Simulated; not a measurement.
Does relaxation matter for the field gradients of WS2 with Si replacing W?

Start: a supercell of WS2 (space group P6_3/mmc) built from a COD entry (the entry's cell lengths or inner coordinates differ somewhat from later room-temperature determinations), with all atoms left at the host's positions.

```
Si W S
1.0
     6.36000    0.00000    0.00000
    -4.77000    8.26188    0.00000
     0.00000    0.00000   12.50000
Si W S
1 11 24
Direct
  0.16667 0.22222 0.25000
  0.16667 0.55556 0.25000
  0.16667 0.88889 0.25000
  0.66667 0.22222 0.25000
  0.66667 0.55556 0.25000
  0.66667 0.88889 0.25000
  0.33333 0.11111 0.75000
  0.33333 0.44444 0.75000
  0.33333 0.77778 0.75000
  0.83333 0.11111 0.75000
  0.83333 0.44444 0.75000
  0.83333 0.77778 0.75000
  0.16667 0.22222 0.62500
  0.16667 0.55556 0.62500
  0.16667 0.88889 0.62500
  0.66667 0.22222 0.62500
  0.66667 0.55556 0.62500
  0.66667 0.88889 0.62500
  0.33333 0.11111 0.12500
  0.33333 0.44444 0.12500
  0.33333 0.77778 0.12500
  0.83333 0.11111 0.12500
  0.83333 0.44444 0.12500
  0.83333 0.77778 0.12500
  0.16667 0.22222 0.87500
  0.16667 0.55556 0.87500
  0.16667 0.88889 0.87500
  0.66667 0.22222 0.87500
  0.66667 0.55556 0.87500
  0.66667 0.88889 0.87500
  0.33333 0.11111 0.37500
  0.33333 0.44444 0.37500
  0.33333 0.77778 0.37500
  0.83333 0.11111 0.37500
  0.83333 0.44444 0.37500
  0.83333 0.77778 0.37500
```

Atom numbers follow the list; atoms alike are taken as one site, whose name carries the number of the first.

Computed with an electronic-structure code: DFT, PBE, plane waves and PAW, scalar-relativistic, 420 eV cutoff, Γ-centred 4×3×2 k-points, Fermi–Dirac smearing 0.01 eV.

The largest force at the start is 1.1 eV/Å. Relaxing the ions at fixed cell moves them by 0.099 Å at most (atom 20, S) and 0.048 Å rms.

| site | atom | moved (Å) | first shell before | first shell after | V_zz before (10²¹ V/m²) | η before |
| --- | --- | --- | --- | --- | --- | --- |
| Si | 1 | 0.035 | 6 S at 2.41 Å | 6 S at 2.34–2.35 Å | -1.66 | 0.15 |
| W2 | 2 | 0.088 | 6 S at 2.41 Å | 6 S at 2.40–2.44 Å | -22.7 | 0.29 |
| W3 | 3 | 0.085 | 6 S at 2.41 Å | 6 S at 2.40–2.43 Å | -22.1 | 0.13 |
| W4 | 4 | 0.039 | 6 S at 2.41 Å | 6 S at 2.39–2.41 Å | -22.5 | 0.29 |
| W5 | 5 | 0.084 | 6 S at 2.41 Å | 6 S at 2.39–2.43 Å | -21.7 | 0.33 |
| S19 | 19 | 0.063 | 2 W at 2.41 Å, 1 Si at 2.41 Å | 1 Si at 2.34 Å, 2 W at 2.40–2.42 Å | -3.35 | 0.23 |
| S20 | 20 | 0.099 | 1 Si at 2.41 Å, 2 W at 2.41 Å | 1 Si at 2.35 Å, 2 W at 2.43–2.44 Å | -3.57 | 0.23 |
| S21 | 21 | 0.068 | 3 W at 2.41 Å | 3 W at 2.40 Å | -3.92 | 0.20 |
| S22 | 22 | 0.070 | 2 W at 2.41 Å, 1 Si at 2.41 Å | 1 Si at 2.34 Å, 2 W at 2.41–2.43 Å | -3.20 | 0.22 |
| S23 | 23 | 0.022 | 3 W at 2.41 Å | 3 W at 2.39–2.42 Å | -5.16 | 0.01 |

Question: How do the gradients change?

Answer: 

| site | atom | V_zz after | η after | change of V_zz |
| --- | --- | --- | --- | --- |
| Si | 1 | -1.97 | 0.15 | -0.31 |
| W2 | 2 | -19.29 | 0.59 | +3.37 |
| W3 | 3 | -19.80 | 0.44 | +2.29 |
| W4 | 4 | -30.7 | 0.53 | -8.18 |
| W5 | 5 | -20.6 | 0.60 | +1.11 |
| S19 | 19 | -4.84 | 0.51 | -1.49 |
| S20 | 20 | -6.48 | 0.12 | -2.91 |
| S21 | 21 | -3.36 | 0.10 | +0.56 |
| S22 | 22 | -4.97 | 0.51 | -1.77 |
| S23 | 23 | -5.34 | 0.07 | -0.18 |

The largest change of V_zz is on W4, from -22.5 to -30.7. In per cent, |V_zz| changes by -15 to +36 on W, -14 to +81 on S (all sites that start above 2). Where |V_zz| stays above 0.1, η moves most on W3, from 0.13 to 0.44. The table leaves out 14 of the 24 sites, with |V_zz| up to 20.19; their tensors move by 1.13 at most along any direction. The statements above cover all sites. The host's own positions weren't relaxed first, so part of the change far from the defect can be the host's relaxation.

The run isn't spin-polarised, and a state with spin may lie lower. The defect repeats with the cell of 36 atoms, so it feels its images: sites between two images don't show the values beside a lone defect, and zeros or small values of η there can come from the images' arrangement. S and W carry a gradient in the pure host already, so the values there aren't the defect's effect alone. The shape of the repeated cell lowers the symmetry of the defect's site from -6m2 to m, so η and the spread among like neighbours partly reflect the cell. The defect cell has no gap above 0.1 eV on its mesh, so the values can hang on the smearing and the k-mesh. Without spin–orbit coupling the gradients at and beside W can be off by some per cent, at some sites by far more.
Before: The neighbours have not yet relaxed around the defect (largest force 1.1 eV/Å), and relaxing can change the values around it severalfold.
After: The relaxation keeps the site symmetry m of the start, so the impurity can move only within its mirror plane; a distortion that would localise the partly filled state isn't explored.

Of two timed runs behind this (inputs of 36 atoms), the shorter needed 1.8 min of wall time and the longer 5.5 min, on 4 threads of Arm Neoverse V1. Launch command: `dft run input.yaml --threads 4 --pin off --max-ram 8192MiB --backend cpu --events-out ev --progress --plain --runs-dir out`. The machines were shared with other jobs. The program was a development build.
